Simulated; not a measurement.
# YN (Fm-3m), trigonal deformation path

Computed with DFT PBE, scalar-relativistic, plane waves, PAW. Cutoff 420 eV, Γ-centred 14×14×14 k-points, Gaussian smearing of 0.03 eV. No spin polarisation. Energies are free energies at this smearing, counted from the undisturbed cell; pressure is positive in compression.

Zero of the scan (as given, not relaxed at this level; it stands at 2.9 GPa):

```
CELL_PARAMETERS angstrom
0.00000 2.43850 2.43850
2.43850 0.00000 2.43850
2.43850 2.43850 0.00000
ATOMIC_POSITIONS crystal
Y 0.00000 0.00000 0.00000
N 0.50000 0.50000 0.50000
```

At fixed volume and fractional coordinates, lengths along (0.577, 0.577, 0.577) are scaled against those across it; ρ is that ratio over its starting value. At ρ = 0.500 the cell becomes cubic (Pm-3m), and there the slope of the energy vanishes by symmetry.

```
    ρ  ΔE (meV/atom) pressure (GPa) gap on the mesh (eV)
0.500          964.6            -9.5                  0.00
0.600          821.3            -6.8                  0.00
0.710          531.4            -2.1                  0.00
0.850              ?               ?                  0.00
0.930           36.7             2.7                  0.00
1.000            0.0             2.9                  0.18
1.080           48.1               ?                  0.00
1.200          291.4             1.7                  0.00
1.410         1083.0             0.6                  0.00
1.700              ?               ?                  0.00
2.000         3244.3             7.5                  0.00
```

Give the withheld values.

ΔE (meV/atom) at ρ = 0.850: 163.4; pressure (GPa) at ρ = 0.850: 1.7; pressure (GPa) at ρ = 1.080: 2.7; ΔE (meV/atom) at ρ = 1.700: 2305.3; pressure (GPa) at ρ = 1.700: 2.8.

Cost: 11 of the runs behind this (PBE single point; inputs of 2 atoms) took 2.9 to 8 s of wall time each (median 6.5 s), on one thread of Arm Neoverse V1. Launch command: `dft run input.yaml --threads 1 --pin off --max-ram 2560MiB --backend cpu --events-out ev --progress --plain --runs-dir out`. The hosts were shared with other jobs. The program was a development build.
